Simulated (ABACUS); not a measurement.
GdSe:

```
Gd Se
1.0
     0.00000    2.88550    2.88550
     2.88550    0.00000    2.88550
     2.88550    2.88550    0.00000
Gd Se
1 1
Cartesian
  0.0000 0.0000 0.0000
  2.8855 2.8855 2.8855
```

| Item | Value |
| --- | --- |
| Program | ABACUS 3.10.1 |
| Task | single point |
| Functional | PBE |
| Potentials or basis | PseudoDojo NC SR 0.4.1 PBE standard, lanthanides 3+ (f in core) |
| Cutoff | 1184 eV |
| Density cutoff | 4735 eV |
| Basis | plane waves |
| k mesh | 8 × 8 × 8 |
| Occupations | fermi-dirac, width 0.05 eV |
| Spin | collinear spin, ferromagnetic start |
| Starting moments | [1.0, 1.0] μB |

On this cell: largest force zero by symmetry; net moment 0.00 μB per cell; band gap on the k mesh none (metal or under the smearing width).

The same run follows on a disturbed copy (atoms moved at random, drawn with an rms of 0.05 Å):

```
Gd Se
1.0
     0.00000    2.88550    2.88550
     2.88550    0.00000    2.88550
     2.88550    2.88550    0.00000
Gd Se
1 1
Direct
  0.00474 0.99135 0.00466
  0.50032 0.49997 0.50285
```

Task: What does the disturbed cell give?

Result: The energy (extrapolated to zero smearing) moves by +1.5 meV/atom; largest force 0.198 eV/Å; net moment 0.00 μB per cell; band gap on the k mesh none (metal or under the smearing width).

Forces in eV/Å, atoms in the order of the input:
```
Gd   0.133 -0.122  0.082
Se  -0.133  0.122 -0.082
```

Caveats: all typed moments are zero, and the program then starts from 1 μB on every atom; spin-orbit coupling is left out, which moves the levels of the heavy elements; the 4f electrons are frozen in the core as for a trivalent ion, so they carry no moment and show no levels.

Time and hardware: of two timed runs behind this (PBE single point; inputs of 2 atoms), the shorter needed 22 s of wall time and the longer 3.4 min, on 4 MPI ranks of Intel Xeon Platinum 8488C (Sapphire Rapids). Launch command: `OMP_NUM_THREADS=1 mpirun -np 4 abacus > log`. The hosts were shared with other jobs.
